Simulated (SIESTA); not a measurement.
Si under changes of volume

One of the cells (20.528 Å³/atom); the others are scaled copies at fixed shape and fractional positions:

```
CELL_PARAMETERS angstrom
3.85669 0.00000 0.00000
-1.92835 3.33999 0.00000
0.00000 0.00000 6.37456
ATOMIC_POSITIONS crystal
Si 0.66667 0.33333 0.93699
Si 0.33333 0.66667 0.43699
Si 0.66667 0.33333 0.56301
Si 0.33333 0.66667 0.06301
```

This isn't the form of Si at room conditions, which is diamond.

| Item | Value |
| --- | --- |
| Program | SIESTA 5.4.2 |
| Functional | PBEsol |
| Potentials or basis | PseudoDojo 0.4 standard (PBEsol files) |
| Basis | DZP (energy shift 0.003 Ry) |
| Grid cutoff | 500 Ry |
| Energy shift | 0.003 Ry |
| k mesh | 8 × 8 × 4 |
| Occupations | fermi-dirac, width 0.05 eV |
| Spin | no spin polarisation |

| volume (Å³/atom) | energy over the lowest point (meV/atom) | pressure (GPa) | gap on the mesh (eV) | largest force (eV/Å) |
| --- | --- | --- | --- | --- |
| 18.918 | 29.84 | 7.5 | 0.20 | 0.027 |
| 19.321 | ? | ? | ? | ? |
| 19.723 | 4.34 | 2.8 | 0.29 | 0.004 |
| 20.528 | 0.00 | -1.0 | 0.37 | 0.011 |
| 20.931 | 4.54 | -2.6 | 0.41 | 0.019 |
| 21.333 | 12.99 | -4.1 | 0.44 | 0.027 |

Q: What does the run at 19.321 Å³/atom give?

A: Energy over the lowest point 14.16 meV/atom; pressure 5.0 GPa; gap on the mesh 0.25 eV; largest force 0.015 eV/Å.

Worked out: A Birch-Murnaghan fit of order 3 (a polynomial in V^(-2/3)) to the other rows has its minimum at 20.31 Å³/atom with B0 = V·E''(V) = 92 GPa and B' = 4.0 at fixed shape and positions, which overstates the stiffness. It gives 14.16 meV/atom at 19.321 Å³/atom, against the run's 14.16, and -dE/dV = 5.0 GPa, against 5.0. A straight line through the other rows of the gap, of slope 2.01 eV per unit of ln V, gives 0.25 eV, against the run's 0.25.

Energies are extrapolated to zero smearing.

Caveats: the basis of atomic orbitals isn't converged, which shifts pressures, moduli and gaps.

A mesh can miss the band edges.

Cost: 6 timed runs behind this (PBEsol single point; inputs of 4 atoms) took 1.7 to 2.3 min of wall time each (median 2 min), on one thread of Intel Xeon at 2.5 GHz (Skylake/Cascade Lake). Launch command of the longest: `siesta Si.fdf > Si.out 2>&1`. The hosts were shared with other jobs, which can slow a run.
